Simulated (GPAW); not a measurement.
# Cu3Sn (Fm-3m) in GPAW: convergence with plane-wave cutoff (eV)

Aim: find how far plane-wave cutoff (eV) must go before the results for Cu3Sn settle, at RPBE. This setting moves, with any that are tied to it; all else stays.

Everything below comes from runs of GPAW 26.7.0. Logs are shortened: lines on timing, memory, paths and dates and some standing lists are left out, and cuts for length are marked. The log counts tension as positive stress, the text compression.

## Step 1: The crystal as given

The structure is cubic, space group Fm-3m (No. 225). The conventional cell has a = 6.166 Å, b = 6.166 Å, c = 6.166 Å, α = 90.00°, β = 90.00°, γ = 90.00°. Sn (site symmetry m-3m) has 8 Cu at 2.67 Å as nearest neighbours. Cu (site symmetry -43m) is surrounded by 4 Sn at 2.67 Å and 4 Cu at 2.67 Å. Cu (site symmetry m-3m) has 8 Cu at 2.67 Å as nearest neighbours.

The cell comes from a database or a generator and needn't be the stable form of this composition.

## Step 2: With plane-wave cutoff (eV) 200

Contents of run.py:

```python
from ase.dft.bandgap import bandgap
from ase.io import read, write
from ase.units import GPa
from gpaw import GPAW, PW

atoms = read('Cu3Sn.xyz')

calc = GPAW(mode=PW(200),
            xc='RPBE',
            kpts={'size': (6, 6, 6), 'gamma': True},
            occupations={'name': 'fermi-dirac', 'width': 0.05},
            nbands=42,
            convergence={'density': 1e-05, 'energy': 1e-05},
            maxiter=100,
            txt='gpaw.txt')
atoms.calc = calc
energy = atoms.get_potential_energy()
forces = atoms.get_forces()
stress = atoms.get_stress()
calc.write('gs.gpw')
write('result.traj', atoms)
print(f'Energy: {energy:.6f} eV')
print('Forces (eV/A):')
print(forces.round(4))
print('Stress (GPa):', (stress / GPa).round(3))
print('Fermi level:', round(calc.get_fermi_level(), 4), 'eV')
print(f'Gap: {bandgap(calc)[0]:.4f} eV, direct: {bandgap(calc, direct=True)[0]:.4f} eV')
```

Contents of Cu3Sn.xyz:

```xyz
4
Lattice="0.0000000000 3.0830250000 3.0830250000 3.0830250000 0.0000000000 3.0830250000 3.0830250000 3.0830250000 0.0000000000" Properties=species:S:1:pos:R:3 pbc="T T T"
Sn     0.0000000000      0.0000000000      0.0000000000
Cu     1.5415125000      1.5415125000      1.5415125000
Cu     4.6245375000      4.6245375000      4.6245375000
Cu     3.0830250000      3.0830250000      3.0830250000
```

Potentials or basis: the program's PAW data sets (release 1.2.1) made for this functional, pw.

Launch:

```bash
> OMP_NUM_THREADS=1 python run.py
```

gpaw.txt:

```text
__  _  _
 | _ |_)|_||  |
 |__||  | ||/\| - 26.7.0

Input parameters:
  mode=PW(ecut=200.0),
  convergence={'density': 1e-05, 'energy': 1e-05},
  kpts=MonkhorstPack(size=(6, 6, 6), gamma=True),
  maxiter=100,
  nbands=42,
  occupations=Occupations(name='fermi-dirac', width=0.05),
  xc=XC(name='RPBE')

Diagonalizing LCAO Hamiltonian
Converting LCAO to pw mode

                     Cu

                Cu

            Cu

       Sn

Atoms  # Å, Bohr magnetons
|   | symbol |        x |        y |        z |    initial magnetic moments |
|---|--------|----------|----------|----------|-----------------------------|
| 0 |     Sn | 0.000000 | 0.000000 | 0.000000 | ( 0.0000,  0.0000,  0.0000) |
| 1 |     Cu | 1.541513 | 1.541513 | 1.541513 | ( 0.0000,  0.0000,  0.0000) |
| 2 |     Cu | 4.624537 | 4.624537 | 4.624537 | ( 0.0000,  0.0000,  0.0000) |
| 3 |     Cu | 3.083025 | 3.083025 | 3.083025 | ( 0.0000,  0.0000,  0.0000) |

Unit cell  # Å
| periodic |        x |        y |        z |  lengths |    angles |
|----------|----------|----------|----------|----------|-----------|
|      yes | 0.000000 | 3.083025 | 3.083025 | 4.360056 | 60.000000 |
|      yes | 3.083025 | 0.000000 | 3.083025 | 4.360056 | 60.000000 |
|      yes | 3.083025 | 3.083025 | 0.000000 | 4.360056 | 60.000000 |

Number of symmetries: 48
Symmetry operations  # r_c * U_cc + t_c -> r_c
|    | kind |            matrix            |
|----|------|------------------------------|
|  0 |  σ   |  1, 0, 0,  1, 0,-1,  1,-1, 0 |
|  1 |  C2  |  1, 0, 0,  1,-1, 0,  1, 0,-1 |
|  2 |  E   |  1, 0, 0,  0, 1, 0,  0, 0, 1 |
|  3 |  σ   |  1, 0, 0,  0, 0, 1,  0, 1, 0 |
|  4 |  C4  |  1, 0,-1,  1, 0, 0,  1,-1, 0 |
|  5 |  S6  |  1, 0,-1,  1,-1, 0,  1, 0, 0 |
|  6 |  σ   |  1, 0,-1,  0, 1,-1,  0, 0,-1 |
|  7 |  C3  |  1, 0,-1,  0, 0,-1,  0, 1,-1 |
|  8 |  S6  |  1,-1, 0,  1, 0, 0,  1, 0,-1 |
|  9 |  C4  |  1,-1, 0,  1, 0,-1,  1, 0, 0 |
| 10 |  C3  |  1,-1, 0,  0,-1, 1,  0,-1, 0 |
| 11 |  σ   |  1,-1, 0,  0,-1, 0,  0,-1, 1 |
| 12 |  σ   |  0, 1, 0,  1, 0, 0,  0, 0, 1 |
| 13 |  C4  |  0, 1, 0,  0, 1,-1, -1, 1, 0 |
[... 133 lines left out ...]

eigensolver:
  PPCG
  Converge bands: occupied
  niter=2

density mixing:
  MSR1-Mixer
  Pratt-step length: 0.05
  Maximum mixing coefficient: 0.75
  Old densities: 10
  SVD Regularization: 0.005
  Good broyden scale: 1.0
  Trust region scale: 1.0
  Backstep threshold: 4.0
  History deletion threshold: 6.0
  Fourier metric: weight=20.0, sigma=0.015

occupation numbers:
  Fermi-Dirac:
    width: 0.0500  # eV

poisson solver:
  ecut: 1600.0  # eV

xc functional:
  name: RPBE with 2 nearest neighbor stencil

convergence criteria:
[... 6 lines left out ...]
|iter     | |      energy | eigst |  dens |
|---------|-|-------------|-------|-------|
|iter:   1| |   -8.586481 | -0.35 |       |
|iter:   2| |   -6.957106 | -2.47 | -0.97 |
|iter:   3| |   -4.764978 | -2.19 | -1.07 |
|iter:   4| |   -4.744541 | -3.82 | -1.99 |
|iter:   5| |   -4.740002 | -4.35 | -2.11 |
|iter:   6| |   -4.739537 | -4.37 | -2.21 |
|iter:   7| |   -4.739976c| -4.62 | -2.68 |
|iter:   8| |   -4.739940c| -6.31 | -3.30 |
|iter:   9| |   -4.739942c| -7.25 | -3.78 |
|iter:  10| |   -4.739942c| -8.04c| -4.66 |
|iter:  11| |   -4.739942c| -8.12c| -4.94 |
|iter:  12| |   -4.739942c| -9.11c| -5.86c|

Converged in 12 steps
Energy contributions relative to reference atoms: (reference = -303100.999735)

Energy contributions:
  Kinetic:         -78.716331
  Coulomb:          76.808621
  Zero:              0.920082
  External:          0.000000
  Xc:               -3.745081
  Entropy:          -0.014465
  Spinorbit:         0.000000
  ----------------------------
  Free energy:      -4.747174
  Extrapolated:     -4.739942

dipole moment: (-20.638282, -20.638282, -20.638282)  # |e|*Ang

Fermi level: 8.717
Eigenvalues  # (at kpt = [0.000, 0.000, 0.000])
| band index |      eig [eV] | occ [0-2] |
|------------|---------------|-----------|
|          0 |       -12.680 |     2.000 |
|        ... |               |           |
|         13 |         5.511 |     2.000 |
|         14 |         6.119 |     2.000 |
|         15 |         6.119 |     2.000 |
|         16 |         6.119 |     2.000 |
|         17 |         6.437 |     2.000 |
|         18 |         6.437 |     2.000 |
[... 8 lines left out ...]
|         27 |        12.356 |     0.000 |
|         28 |        13.069 |     0.000 |
|        ... |               |           |
|         41 |        32.287 |     0.000 |

No gap
No difference between direct/indirect transitions

Forces  # eV/Ang
|        x |       y |       z |
|----------|---------|---------|
| -0.00000 | 0.00000 | 0.00000 |  # Sn   0
| -0.00000 | 0.00000 | 0.00000 |  # Cu   1
| -0.00000 | 0.00000 | 0.00000 |  # Cu   2
|  0.00000 | 0.00000 | 0.00000 |  # Cu   3

Stress tensor  # eV/Ang^3
|         x |         y |        z |
|-----------|-----------|----------|
|  0.715607 | -0.000000 | 0.000000 |
| -0.000000 |  0.715607 | 0.000000 |
|  0.000000 |  0.000000 | 0.715607 |

# Writing to gs.gpw (mode='')
```

Run time: 6.8 s. Hardware: 1 thread of INTEL XEON PLATINUM 8581C at 2.30GHz (Emerald Rapids), shared host; peak memory 0.14 GiB.

What came out:

| Property | Result |
| --- | --- |
| Free energy | -4.7472 eV |
| Pressure | -114.7 GPa |
| Band gap on the k mesh | none (metal or under the smearing width) |

## Step 3: With plane-wave cutoff (eV) 250

run.py, as its differences from that of step 2:

```diff
@@ -7,3 +7,3 @@
 
-calc = GPAW(mode=PW(200),
+calc = GPAW(mode=PW(250),
             xc='RPBE',
```

Cu3Sn.xyz is that of step 2.

Potentials or basis: the program's PAW data sets (release 1.2.1) made for this functional, pw.

Launch:

```bash
> OMP_NUM_THREADS=1 python run.py
```

It took 7.3 s on 1 thread of INTEL XEON PLATINUM 8581C at 2.30GHz (Emerald Rapids), shared host; peak memory 0.14 GiB.

Results:

```yaml
Free_energy: -11.0764 eV
Pressure: -7.6 GPa
Band_gap_on_the_k_mesh: none (metal or under the smearing width)
```

## Step 4: With plane-wave cutoff (eV) 300

run.py, as its differences from that of step 3:

```diff
@@ -7,3 +7,3 @@
 
-calc = GPAW(mode=PW(250),
+calc = GPAW(mode=PW(300),
             xc='RPBE',
```

Cu3Sn.xyz is that of step 3.

Launch:

```bash
> OMP_NUM_THREADS=1 python run.py
```

Wall time 11 s (1 thread of INTEL XEON PLATINUM 8581C at 2.30GHz (Emerald Rapids), shared host); peak memory 0.15 GiB.

Results:

```yaml
Free_energy: -11.5908 eV
Pressure: 0.9 GPa
Band_gap_on_the_k_mesh: none (metal or under the smearing width)
```

## Step 5: With plane-wave cutoff (eV) 350

run.py, as its differences from that of step 4:

```diff
@@ -7,3 +7,3 @@
 
-calc = GPAW(mode=PW(300),
+calc = GPAW(mode=PW(350),
             xc='RPBE',
```

Cu3Sn.xyz is that of step 4.

Launch:

```bash
> OMP_NUM_THREADS=1 python run.py
```

Wall time 11 s (1 thread of INTEL XEON PLATINUM 8581C at 2.30GHz (Emerald Rapids), shared host); peak memory 0.16 GiB.

Results:

```yaml
Free_energy: -11.9975 eV
Pressure: -2.1 GPa
Band_gap_on_the_k_mesh: none (metal or under the smearing width)
```

## Step 6: With plane-wave cutoff (eV) 400

run.py, as its differences from that of step 5:

```diff
@@ -7,3 +7,3 @@
 
-calc = GPAW(mode=PW(350),
+calc = GPAW(mode=PW(400),
             xc='RPBE',
```

Cu3Sn.xyz is that of step 5.

Potentials or basis: the program's PAW data sets (release 1.2.1) made for this functional, pw.

Launch:

```bash
> OMP_NUM_THREADS=1 python run.py
```

Wall time 17 s (1 thread of INTEL XEON PLATINUM 8581C at 2.30GHz (Emerald Rapids), shared host); peak memory 0.16 GiB.

What came out:

```
Free energy            : -12.5008 eV
Pressure               : -2.2 GPa
Band gap on the k mesh : none (metal or under the smearing width)
```

## Step 7: With plane-wave cutoff (eV) 500

run.py, as its differences from that of step 6:

```diff
@@ -7,3 +7,3 @@
 
-calc = GPAW(mode=PW(400),
+calc = GPAW(mode=PW(500),
             xc='RPBE',
```

Cu3Sn.xyz is that of step 6.

Launch:

```bash
> OMP_NUM_THREADS=1 python run.py
```

Run time: 20 s. Hardware: 1 thread of INTEL XEON PLATINUM 8581C at 2.30GHz (Emerald Rapids), shared host; peak memory 0.18 GiB.

The run converged. Its results:

* Free energy: -13.0010 eV
* Pressure: 3.1 GPa
* Band gap on the k mesh: none (metal or under the smearing width)

## Step 8: With plane-wave cutoff (eV) 600

run.py, as its differences from that of step 7:

```diff
@@ -7,3 +7,3 @@
 
-calc = GPAW(mode=PW(500),
+calc = GPAW(mode=PW(600),
             xc='RPBE',
```

Cu3Sn.xyz is that of step 7.

Launch:

```bash
> OMP_NUM_THREADS=1 python run.py
```

Wall time 20 s (1 thread of INTEL XEON PLATINUM 8581C at 2.30GHz (Emerald Rapids), shared host); peak memory 0.19 GiB.

It converged, with:

| Item | Value |
| --- | --- |
| Free energy | -13.0382 eV |
| Pressure | 4.2 GPa |
| Band gap on the k mesh | none (metal or under the smearing width) |

## Step 9: With plane-wave cutoff (eV) 800

run.py, as its differences from that of step 8:

```diff
@@ -7,3 +7,3 @@
 
-calc = GPAW(mode=PW(600),
+calc = GPAW(mode=PW(800),
             xc='RPBE',
```

Cu3Sn.xyz is that of step 8.

Potentials or basis: the program's PAW data sets (release 1.2.1) made for this functional, pw.

Launch:

```bash
> OMP_NUM_THREADS=1 python run.py
```

It took 35 s on 1 thread of INTEL XEON PLATINUM 8581C at 2.30GHz (Emerald Rapids), shared host; peak memory 0.24 GiB.

The run converged. Its results:

| Item | Value |
| --- | --- |
| Free energy | -13.1313 eV |
| Pressure | 3.8 GPa |
| Band gap on the k mesh | none (metal or under the smearing width) |

## Step 10: With plane-wave cutoff (eV) 1000

run.py, as its differences from that of step 9:

```diff
@@ -7,3 +7,3 @@
 
-calc = GPAW(mode=PW(800),
+calc = GPAW(mode=PW(1000),
             xc='RPBE',
```

Cu3Sn.xyz is that of step 9.

Launch:

```bash
> OMP_NUM_THREADS=1 python run.py
```

Wall time 35 s (1 thread of INTEL XEON PLATINUM 8581C at 2.30GHz (Emerald Rapids), shared host); peak memory 0.27 GiB.

The run converged. Its results:

```yaml
Free_energy: -13.1626 eV
Pressure: 4.3 GPa
Band_gap_on_the_k_mesh: none (metal or under the smearing width)
```

## Step 11: The series at a glance

```csv
plane-wave cutoff (eV),"energy less the tightest run, at zero smearing (meV/atom)",pressure (GPa),SCF cycles,CPU time (s),peak memory (GiB)
200,2103.85,-114.65,12,6.8,0.14
250,521.56,-7.55,11,7.3,0.14
300,392.95,0.94,11,11,0.15
350,291.29,-2.11,12,11,0.16
400,165.46,-2.23,12,17,0.16
500,40.42,3.07,12,20,0.18
600,31.11,4.19,12,20,0.19
800,7.82,3.78,12,35,0.24
1000,0.00,4.29,12,35,0.27
```

Not settled before the last step: the energy (to 1 meV/atom), the pressure (to 0.1 GPa). The tightest run that finished is the yardstick and may itself not be fully converged.

Caveats: with these Cu and Au data sets, volumes or pressures lay over 1.5 % or 2 GPa off other programs in two to four cells of ten.
